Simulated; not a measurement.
In2Au:

```
Au In
1.0
     0.00000    3.25100    3.25100
     3.25100    0.00000    3.25100
     3.25100    3.25100    0.00000
Au In
1 2
Direct
  0.00000 0.00000 0.00000
  0.75000 0.75000 0.75000
  0.25000 0.25000 0.25000
```

Base run:

```yaml
Program: an electronic-structure code
Functional: revPBE
Potentials_or_basis: built-in PAW
Cutoff: "420 eV (not typed: the program's choice for these potentials)"
k_mesh: 7 × 7 × 7
Occupations: fermi-dirac, width 0.05 eV
Spin: no spin polarisation
```

Its results: band gap on the k mesh none (metal or under the smearing width); pressure 7.7 GPa.

**Question.** After a change of settings the same cell gave: band gap on the k mesh none (metal or under the smearing width); pressure 9.3 GPa. Which change was it?
A. functional from revPBE to B3LYP; k mesh from 7 × 7 × 7 to 4 × 4 × 4
B. functional from revPBE to HF; k mesh from 7 × 7 × 7 to 4 × 4 × 4
C. functional from revPBE to HSE06; k mesh from 7 × 7 × 7 to 4 × 4 × 4
D. functional from revPBE to PBE0; k mesh from 7 × 7 × 7 to 4 × 4 × 4

**Answer.** B.

Caveats: some runs use coarse meshes; the PAW data sets come from PBE, with cores solved anew for the run's functional, which leaves a small shift of forces and pressure; spin-orbit coupling is left out, which moves the levels of the heavy elements (some runs); the thresholds are loose for stress (some runs).

Runs at the PBE level aren't shown here.

Run times: 9 timed runs behind this (inputs of 3 atoms) took 4.3 s to 2.2 min of wall time each (median 8.1 s), on 2 threads of various AMD EPYC, Arm Neoverse and Intel Xeon processors. Of these: revPBE band structure, 6.1 s; PBE0 single point, 7.2 s; B3LYP single point, 15 s; HF single point, 19 s; HSE06 band structure, 2.2 min. This isn't a like-for-like benchmark. The hosts were shared with other jobs. The program was a development build.
